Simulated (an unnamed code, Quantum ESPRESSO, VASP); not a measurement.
## BaHCl: band gap by level of theory

```cif
data_structure
_symmetry_space_group_name_H-M 'P 1'
_symmetry_Int_Tables_number 1
_cell_length_a 4.4080
_cell_length_b 4.4080
_cell_length_c 7.2020
_cell_angle_alpha 90.000
_cell_angle_beta 90.000
_cell_angle_gamma 90.000
_cell_volume 139.94
loop_
_atom_site_label
_atom_site_type_symbol
_atom_site_fract_x
_atom_site_fract_y
_atom_site_fract_z
_atom_site_occupancy
Ba1 Ba 0.50000 0.00000 0.78500 1
Ba2 Ba 0.00000 0.50000 0.21500 1
Cl1 Cl 0.50000 0.00000 0.35000 1
Cl2 Cl 0.00000 0.50000 0.65000 1
H1 H 0.50000 0.50000 0.00000 1
H2 H 0.00000 0.00000 0.00000 1
```

| rung | level | program and potentials | cutoff (eV) | k mesh | task | band gap (eV) | notes |
| --- | --- | --- | --- | --- | --- | --- | --- |
| LDA | LDA | unnamed code, all-electron LAPW, scalar-relativistic | - | 6 × 6 × 4 | band structure | 2.99 | - |
| LDA | LDA | VASP, LDA PAW files Ba_sv, Cl, H, 520 eV | 520 | 6 × 6 × 4 | dielectric tensor | 2.99 | - |
| GGA | PBEsol | unnamed code, all-electron LAPW, scalar-relativistic | - | 6 × 6 × 4 | band structure | 3.11 | - |
| GGA | PBEsol | Quantum ESPRESSO, GBRV 1.5 PBEsol | 612 | 6 × 6 × 4 | band structure | 3.12 | - |
| G0W0 | G0W0 on LDA | VASP, LDA PAW files Ba_sv_GW, Cl_GW, H_GW, 500 eV | 500 | 4 × 4 × 2 | G0W0 quasiparticle levels | 5.06 | bands, basis or mesh of the many-body step not converged; response cutoff 120 eV, bands 435 |

All rows: no spin polarisation. Gaps are the least found on the k mesh or the band path, and a mesh can miss the band edges. The cell comes from a database and isn't always the measured one. Meshes differ between rows, which moves values too. All levels ran on this one cell, unrelaxed unless noted. Meshes are those of the run's cell of 6 atoms unless a note names another. Runs on faulty files, with rough fits or with known faults for this quantity aren't shown. PBE isn't shown for this crystal. No row holds spin-orbit coupling.

By rung: LDA 2.99; GGA 3.11 to 3.12; G0W0 on coarse settings 5.06 (eV).

Wall time of the runs with 6 atoms in the input: LDA band structure in the unnamed code, 20 s on 4 threads; PBEsol band structure in the unnamed code, 22 s on 4 threads. They ran on various Intel Xeon processors. The hosts were shared with other jobs. The unnamed code was a development build. Quantum ESPRESSO was version 7.5.
